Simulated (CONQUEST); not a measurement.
# C under changes of volume

One of the cells (5.672 Å³/atom); the others are scaled copies at fixed shape and fractional positions:

```
C
1.0
     2.52207    0.00000    0.00000
     0.00000    2.52207    0.00000
     0.00000    0.00000    3.56674
C
4
Direct
  0.00000 0.50000 0.25000
  0.50000 0.00000 0.75000
  0.00000 0.00000 0.50000
  0.50000 0.50000 0.00000
```

This isn't the form of C at room conditions, which is graphite.

```yaml
Program: CONQUEST 1.3
Functional: PBE
Potentials_or_basis: PseudoDojo NC PBE, DZP, grid of 24 × 24 × 36 points
k_mesh: 10 × 10 × 8
Occupations: fermi-dirac, width 0.05 eV
Spin: no spin polarisation
```

```tsv
volume (Å³/atom)	energy over the lowest point (meV/atom)	pressure (GPa)	gap on the mesh (eV)
5.332	49.54	39.3	4.44
5.445	26.14	27.2	4.38
5.558	10.66	16.9	4.33
5.672	2.05	7.7	4.28
5.785	0.00	-1.6	4.23
5.899	?	?	?
6.012	13.18	-16.5	4.13
```

Q: What does the run at 5.899 Å³/atom give?

A: Energy over the lowest point 3.90 meV/atom; pressure -9.5 GPa; gap on the mesh 4.18 eV.

Worked out: A Birch-Murnaghan fit of order 3 (a polynomial in V^(-2/3)) to the other rows has its minimum at 5.77 Å³/atom with B0 = V·E''(V) = 431 GPa and B' = 3.7. It gives 3.93 meV/atom at 5.899 Å³/atom, against the run's 3.90, and -dE/dV = -9.4 GPa, against -9.5. A straight line through the other rows of the gap, of slope -2.56 eV per unit of ln V, gives 4.18 eV, against the run's 4.18.

Energies are extrapolated to zero smearing.

Caveats: the basis of atomic orbitals isn't converged, which shifts pressures, moduli and gaps; the run breaks the cell's symmetry a little.

A mesh can miss the band edges.

Timing: 7 timed runs behind this (PBE equation of state) took 1.8 to 2.7 min of wall time each (median 2.4 min), on one thread of Intel Xeon Platinum 8488C (Sapphire Rapids). Launch command: `OMP_NUM_THREADS=1 Conquest`. The hosts were shared with other jobs, which can slow a run.
